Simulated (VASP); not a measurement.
Crystal: SrCu2As2.

```
Sr As Cu
1.0
    -2.09277    2.09277    5.41093
     2.09277   -2.09277    5.41093
     2.09277    2.09277   -5.41093
Sr As Cu
1 2 2
Direct
  0.00000 0.00000 0.00000
  0.37027 0.37027 0.00000
  0.62973 0.62973 0.00000
  0.75000 0.25000 0.50000
  0.25000 0.75000 0.50000
```

The cell is a database's computed one.

| Item | Value |
| --- | --- |
| Program | VASP 6.6.1 |
| Task | relaxation of cell and atoms |
| Functional | PBEsol |
| Potentials or basis | VASP PAW PBE potentials, release 64 (Sr_sv, As, Cu) |
| Cutoff | 600 eV |
| k mesh | 7 × 7 × 7 |
| Occupations | fermi-dirac, width 0.05 eV |
| Spin | no spin polarisation |
| Hubbard terms | Cu d U = 4 eV |

At the start: pressure -1.9 GPa; volume 18.96 Å³/atom.

Q: How do energy, volume and symmetry change on relaxing?

A: Over 7 steps the energy falls by 4.2 meV/atom and the volume is 18.39 Å³/atom (-3.0 %); space group I4/mmm (No. 139, to 0.05 Å).

Step by step:
| step | energy change (eV) | largest force (eV/Å) | pressure (GPa) | volume (Å³) |
| --- | --- | --- | --- | --- |
| 1 | 0.0000 | 0.0945 | -1.93 | 94.79 |
| 2 | -0.0152 | 0.1781 | 0.57 | 91.69 |
| 3 | -0.0161 | 0.1630 | 0.08 | 92.25 |
| 4 | -0.0184 | 0.1075 | -0.01 | 92.16 |
| 5 | -0.0205 | 0.0294 | 0.06 | 91.94 |
| 6 | -0.0205 | 0.0136 | 0.00 | 91.96 |
| 7 | -0.0209 | 0.0119 | 0.04 | 91.94 |

Final structure:
```cif
data_structure
_symmetry_space_group_name_H-M 'P 1'
_symmetry_Int_Tables_number 1
_cell_length_a 6.0791
_cell_length_b 6.0791
_cell_length_c 6.0791
_cell_angle_alpha 140.016
_cell_angle_beta 140.016
_cell_angle_gamma 57.829
_cell_volume 91.94
loop_
_atom_site_label
_atom_site_type_symbol
_atom_site_fract_x
_atom_site_fract_y
_atom_site_fract_z
_atom_site_occupancy
Sr1 Sr 0.00000 0.00000 0.00000 1
As1 As 0.37294 0.37294 0.00000 1
As2 As 0.62706 0.62706 0.00000 1
Cu1 Cu 0.75000 0.25000 0.50000 1
Cu2 Cu 0.25000 0.75000 0.50000 1
```

Caveat: the PAW data sets were made with another functional, which shifts forces and pressure a little; U without spin polarisation on a metal has little footing; the U is typed as a test and isn't derived for this compound.

Cost: the PBEsol+U cell relaxation behind this (5 atoms in its input) took 17 min (wall time) on one MPI rank of Intel Xeon Platinum 8375C (Ice Lake). Command: `mpirun -np 1 vasp_std > vasp.out`. The host was shared with other jobs, which can slow a run.
